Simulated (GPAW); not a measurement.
# EuSe (Fm-3m) in GPAW: convergence with smearing function

Aim: find how far smearing function must go before the results for EuSe settle, at PBE. This setting moves, with any that are tied to it; all else stays.

Program: GPAW 26.7.0. These are calculated values, not measurements. Logs are shortened: lines on timing, memory, paths and dates and some standing lists are left out, and cuts for length are marked. The log counts tension as positive stress, the text compression.

### 1 Starting point

It takes space group Fm-3m (No. 225, cubic). Conventional cell: a = 6.191 Å, b = 6.191 Å, c = 6.191 Å, α = 90.00°, β = 90.00°, γ = 90.00°. Around Eu (site symmetry m-3m) lie 6 Se at 3.10 Å. Se (site symmetry m-3m) is surrounded by 6 Eu at 3.10 Å.

### 2 With smearing function fermi-dirac

File run.py:

```python
from ase.dft.bandgap import bandgap
from ase.io import read, write
from ase.units import GPa
from gpaw import GPAW, PW

atoms = read('POSCAR')
atoms.set_initial_magnetic_moments([7.0, 0.0])

calc = GPAW(mode=PW(800),
            xc='PBE',
            kpts={'size': (6, 6, 6), 'gamma': True},
            occupations={'name': 'fermi-dirac', 'width': 0.1},
            nbands=25,
            convergence={'density': 1e-05, 'energy': 1e-05},
            maxiter=100,
            txt='gpaw.txt')
atoms.calc = calc
energy = atoms.get_potential_energy()
forces = atoms.get_forces()
stress = atoms.get_stress()
calc.write('gs.gpw')
write('result.traj', atoms)
print(f'Energy: {energy:.6f} eV')
print('Forces (eV/A):')
print(forces.round(4))
print('Stress (GPa):', (stress / GPa).round(3))
print('Moments:', calc.get_magnetic_moments().round(3))
print('Fermi level:', round(calc.get_fermi_level(), 4), 'eV')
print(f'Gap: {bandgap(calc)[0]:.4f} eV, direct: {bandgap(calc, direct=True)[0]:.4f} eV')
```

File POSCAR:

```
EuSe
1.0
    0.0000000000      3.0955000000      3.0955000000
    3.0955000000      0.0000000000      3.0955000000
    3.0955000000      3.0955000000      0.0000000000
Eu Se
1 1
Direct
    0.0000000000      0.0000000000      0.0000000000
    0.5000000000      0.5000000000      0.5000000000
```

Potentials or basis: GPAW PAW data sets (gpaw-data 1.2.1), pw.

Started as:

```console
$ OMP_NUM_THREADS=1 python run.py
```

gpaw.txt:

```text
__  _  _
 | _ |_)|_||  |
 |__||  | ||/\| - 26.7.0

Input parameters:
  mode=PW(ecut=800.0),
  convergence={'density': 1e-05, 'energy': 1e-05},
  kpts=MonkhorstPack(size=(6, 6, 6), gamma=True),
  maxiter=100,
  nbands=25,
  occupations=Occupations(name='fermi-dirac', width=0.1),
  xc=XC(name='PBE')

Diagonalizing LCAO Hamiltonian
Converting LCAO to pw mode

                Se

       Eu

Atoms  # Å, Bohr magnetons
|   | symbol |        x |        y |        z |    initial magnetic moments |
|---|--------|----------|----------|----------|-----------------------------|
| 0 |     Eu | 0.000000 | 0.000000 | 0.000000 | ( 0.0000,  0.0000,  7.0000) |
| 1 |     Se | 3.095500 | 3.095500 | 3.095500 | ( 0.0000,  0.0000,  0.0000) |

Unit cell  # Å
| periodic |        x |        y |        z |  lengths |    angles |
|----------|----------|----------|----------|----------|-----------|
|      yes | 0.000000 | 3.095500 | 3.095500 | 4.377698 | 60.000000 |
|      yes | 3.095500 | 0.000000 | 3.095500 | 4.377698 | 60.000000 |
|      yes | 3.095500 | 3.095500 | 0.000000 | 4.377698 | 60.000000 |

Number of symmetries: 48
Symmetry operations  # r_c * U_cc + t_c -> r_c
|    | kind |            matrix            |
|----|------|------------------------------|
|  0 |  σ   |  1, 0, 0,  1, 0,-1,  1,-1, 0 |
|  1 |  C2  |  1, 0, 0,  1,-1, 0,  1, 0,-1 |
|  2 |  E   |  1, 0, 0,  0, 1, 0,  0, 0, 1 |
|  3 |  σ   |  1, 0, 0,  0, 0, 1,  0, 1, 0 |
|  4 |  C4  |  1, 0,-1,  1, 0, 0,  1,-1, 0 |
|  5 |  S6  |  1, 0,-1,  1,-1, 0,  1, 0, 0 |
|  6 |  σ   |  1, 0,-1,  0, 1,-1,  0, 0,-1 |
|  7 |  C3  |  1, 0,-1,  0, 0,-1,  0, 1,-1 |
|  8 |  S6  |  1,-1, 0,  1, 0, 0,  1, 0,-1 |
|  9 |  C4  |  1,-1, 0,  1, 0,-1,  1, 0, 0 |
| 10 |  C3  |  1,-1, 0,  0,-1, 1,  0,-1, 0 |
[... 181 lines left out ...]
|iter:   8| |  -17.480821 | -3.80 | -1.97 |  +6.9653|
|iter:   9| |  -17.481997 | -3.95 | -2.30 |  +6.9728|
|iter:  10| |  -17.482248 | -5.44 | -2.94 |  +6.9702|
|iter:  11| |  -17.482454 | -5.94 | -3.21 |  +6.9659|
|iter:  12| |  -17.482515 | -6.92 | -3.95 |  +6.9652|
|iter:  13| |  -17.482520c| -8.08c| -4.58 |  +6.9651|
|iter:  14| |  -17.482522c| -8.23c| -4.96 |  +6.9651|
|iter:  15| |  -17.482522c| -8.67c| -5.59c|  +6.9651|

Converged in 15 steps
Energy contributions relative to reference atoms: (reference = -361184.343742)

Energy contributions:
  Kinetic:          19.723533
  Coulomb:         -18.380286
  Zero:             -0.031936
  External:          0.000000
  Xc:              -18.771317
  Entropy:          -0.045031
  Spinorbit:         0.000000
  ----------------------------
  Free energy:     -17.505037
  Extrapolated:    -17.482522

dipole moment: (-34.284399, -34.284399, -34.284399)  # |e|*Ang

Total magnetic moment: (0.000000, 0.000000, 6.965103)

Local magnetic moments
|        x |        y |         z |
|----------|----------|-----------|
| 0.000000 | 0.000000 |  6.627099 |  # Eu   0
| 0.000000 | 0.000000 | -0.048503 |  # Se   1

Fermi level: 7.788
Eigenvalues  # (at kpt = [0.000, 0.000, 0.000])
| band index |      eig [eV] | occ [0-1] |      eig [eV] | occ [0-1] |
|------------|---------------|-----------|---------------|-----------|
|          0 |       -33.887 |     1.000 |       -30.792 |     1.000 |
|        ... |               |           |               |           |
|          4 |        -5.884 |     1.000 |        -5.888 |     1.000 |
|          5 |         5.262 |     1.000 |         5.430 |     1.000 |
|          6 |         5.262 |     1.000 |         5.430 |     1.000 |
|          7 |         5.262 |     1.000 |         5.430 |     1.000 |
|          8 |         7.214 |     0.997 |         8.711 |     0.000 |
|          9 |         7.348 |     0.988 |         9.470 |     0.000 |
|         10 |         7.348 |     0.988 |         9.470 |     0.000 |
|         11 |         7.348 |     0.988 |         9.470 |     0.000 |
|         12 |         7.660 |     0.781 |        10.313 |     0.000 |
|         13 |         7.660 |     0.781 |        10.313 |     0.000 |
|         14 |         7.660 |     0.781 |        11.560 |     0.000 |
|         15 |         8.182 |     0.019 |        12.084 |     0.000 |
|         16 |         8.755 |     0.000 |        12.084 |     0.000 |
|         17 |         8.755 |     0.000 |        12.084 |     0.000 |
|         18 |         8.755 |     0.000 |        12.247 |     0.000 |
|        ... |               |           |               |           |
|         24 |        19.897 |     0.000 |        20.713 |     0.000 |

No gap
No difference between direct/indirect transitions

Forces  # eV/Ang
|       x |        y |        z |
|---------|----------|----------|
| 0.00000 | -0.00000 | -0.00000 |  # Eu   0
| 0.00000 | -0.00000 | -0.00000 |  # Se   1

Stress tensor  # eV/Ang^3
|        x |         y |         z |
|----------|-----------|-----------|
| 0.010385 |  0.000000 |  0.000000 |
| 0.000000 |  0.010385 | -0.000000 |
| 0.000000 | -0.000000 |  0.010385 |

# Writing to gs.gpw (mode='')
```

Wall time 66 s (1 thread of Arm Neoverse V2, shared host); peak memory 0.26 GiB.

Results:

```yaml
Free_energy: -17.5050 eV
Pressure: -1.7 GPa
Band_gap_on_the_k_mesh: none (metal or under the smearing width)
Net_moment: 6.97 μB per cell
Site_moments: Eu +6.63; Se -0.05 μB
```

### 3 With smearing function gaussian

run.py: that of step 2 with these lines changed.

```diff
@@ -11,3 +11,3 @@
             kpts={'size': (6, 6, 6), 'gamma': True},
-            occupations={'name': 'fermi-dirac', 'width': 0.1},
+            occupations={'name': 'methfessel-paxton', 'order': 0, 'width': 0.1},
             nbands=25,
```

POSCAR is that of step 2.

Potentials or basis: GPAW PAW data sets (gpaw-data 1.2.1), pw.

Started as:

```console
$ OMP_NUM_THREADS=1 python run.py
```

Run time: 64 s. Hardware: 1 thread of Arm Neoverse V2, shared host; peak memory 0.26 GiB.

Results (log left out):

* Free energy: -17.4861 eV
* Pressure: -1.6 GPa
* Band gap on the k mesh: none (metal or under the smearing width)
* Net moment: 6.98 μB per cell
* Site moments: Eu +6.64; Se -0.05 μB

### 4 With smearing function marzari-vanderbilt

run.py: that of step 3 with these lines changed.

```diff
@@ -11,3 +11,3 @@
             kpts={'size': (6, 6, 6), 'gamma': True},
-            occupations={'name': 'methfessel-paxton', 'order': 0, 'width': 0.1},
+            occupations={'name': 'marzari-vanderbilt', 'width': 0.1},
             nbands=25,
```

POSCAR is that of step 3.

Started as:

```console
$ OMP_NUM_THREADS=1 python run.py
```

Run time: 62 s. Hardware: 1 thread of Arm Neoverse V2, shared host; peak memory 0.26 GiB.

Results (log left out):

```yaml
Free_energy: -17.4647 eV
Pressure: -1.8 GPa
Band_gap_on_the_k_mesh: none (metal or under the smearing width)
Net_moment: 7.00 μB per cell
Site_moments: Eu +6.65; Se -0.06 μB
```

### 5 With smearing function methfessel-paxton

run.py: that of step 4 with these lines changed.

```diff
@@ -11,3 +11,3 @@
             kpts={'size': (6, 6, 6), 'gamma': True},
-            occupations={'name': 'marzari-vanderbilt', 'width': 0.1},
+            occupations={'name': 'methfessel-paxton', 'width': 0.1, 'order': 1},
             nbands=25,
```

POSCAR is that of step 4.

Started as:

```console
$ OMP_NUM_THREADS=1 python run.py
```

Run time: 62 s. Hardware: 1 thread of Arm Neoverse V2, shared host; peak memory 0.26 GiB.

It converged, with:

```
Free energy            : -17.4813 eV
Pressure               : -1.7 GPa
Band gap on the k mesh : none (metal or under the smearing width)
Net moment             : 7.00 μB per cell
Site moments           : Eu +6.64; Se -0.05 μB
```

### 6 With smearing function tetrahedron-method

run.py: that of step 5 with these lines changed.

```diff
@@ -11,3 +11,3 @@
             kpts={'size': (6, 6, 6), 'gamma': True},
-            occupations={'name': 'methfessel-paxton', 'width': 0.1, 'order': 1},
+            occupations={'name': 'tetrahedron-method'},
             nbands=25,
```

POSCAR is that of step 5.

Potentials or basis: GPAW PAW data sets (gpaw-data 1.2.1), pw.

Started as:

```console
$ OMP_NUM_THREADS=1 python run.py
```

Wall time 65 s (1 thread of Arm Neoverse V2, shared host); peak memory 0.26 GiB.

The run converged. Its results:

- Free energy: -17.4799 eV
- Pressure: -1.6 GPa
- Band gap on the k mesh: none (metal or under the smearing width)
- Net moment: 7.00 μB per cell
- Site moments: Eu +6.64; Se -0.05 μB

### 7 With smearing function improved-tetrahedron-method

run.py: that of step 6 with these lines changed.

```diff
@@ -11,3 +11,3 @@
             kpts={'size': (6, 6, 6), 'gamma': True},
-            occupations={'name': 'tetrahedron-method'},
+            occupations={'name': 'improved-tetrahedron-method'},
             nbands=25,
```

POSCAR is that of step 6.

Started as:

```console
$ OMP_NUM_THREADS=1 python run.py
```

Wall time 66 s (1 thread of Arm Neoverse V2, shared host); peak memory 0.25 GiB.

Results (log left out):

| Property | Result |
| --- | --- |
| Free energy | -17.4818 eV |
| Pressure | -1.6 GPa |
| Band gap on the k mesh | none (metal or under the smearing width) |
| Net moment | 7.00 μB per cell |
| Site moments | Eu +6.64; Se -0.05 μB |

### 8 With smearing function fixed

run.py: that of step 7 with these lines changed.

```diff
@@ -11,3 +11,3 @@
             kpts={'size': (6, 6, 6), 'gamma': True},
-            occupations={'name': 'improved-tetrahedron-method'},
+            occupations={'width': 0.0},
             nbands=25,
```

POSCAR is that of step 7.

Started as:

```console
$ OMP_NUM_THREADS=1 python run.py
```

Run time: 68 s. Hardware: 1 thread of Arm Neoverse V2, shared host; peak memory 0.26 GiB.

It converged, with:

| Quantity | Value |
| --- | --- |
| Free energy | -17.4828 eV |
| Pressure | -1.6 GPa |
| Band gap on the k mesh | none (metal or under the smearing width) |
| Net moment | 7.00 μB per cell |
| Site moments | Eu +6.64; Se -0.05 μB |

### 9 Summary

| smearing function | energy less the tightest run, at zero smearing (meV/atom) | pressure (GPa) | largest site moment (μB) | SCF cycles | CPU time (s) | peak memory (GiB) |
| --- | --- | --- | --- | --- | --- | --- |
| fermi-dirac | 0.15 | -1.66 | 6.63 | 15 | 66 | 0.26 |
| gaussian | -0.30 | -1.63 | 6.64 | 15 | 64 | 0.26 |
| marzari-vanderbilt | 9.08 | -1.84 | 6.65 | 14 | 62 | 0.26 |
| methfessel-paxton | -1.24 | -1.65 | 6.64 | 14 | 62 | 0.26 |
| tetrahedron-method | 1.45 | -1.57 | 6.64 | 15 | 65 | 0.26 |
| improved-tetrahedron-method | 0.52 | -1.57 | 6.64 | 15 | 66 | 0.25 |
| fixed | 0.00 | -1.58 | 6.64 | 16 | 68 | 0.26 |

Against the tightest run, the energy stays within 1 meV/atom from improved-tetrahedron-method on; the pressure stays within 0.1 GPa from methfessel-paxton on; the largest site moment stays within 0.02 μB from fermi-dirac on. Narrower smearing needs a denser k mesh, so at a fixed mesh the narrowest width isn't the most accurate. The tightest run that finished is the yardstick and may itself not be fully converged.

Caveats: one-centre terms of the f shell are cut off; spin-orbit coupling is left out, which moves the levels of the heavy elements; a cell with one magnetic atom can't hold antiferromagnetic order, which such compounds often take; without U or exact exchange the f levels are misplaced, which can close gaps and shift moments and volumes.
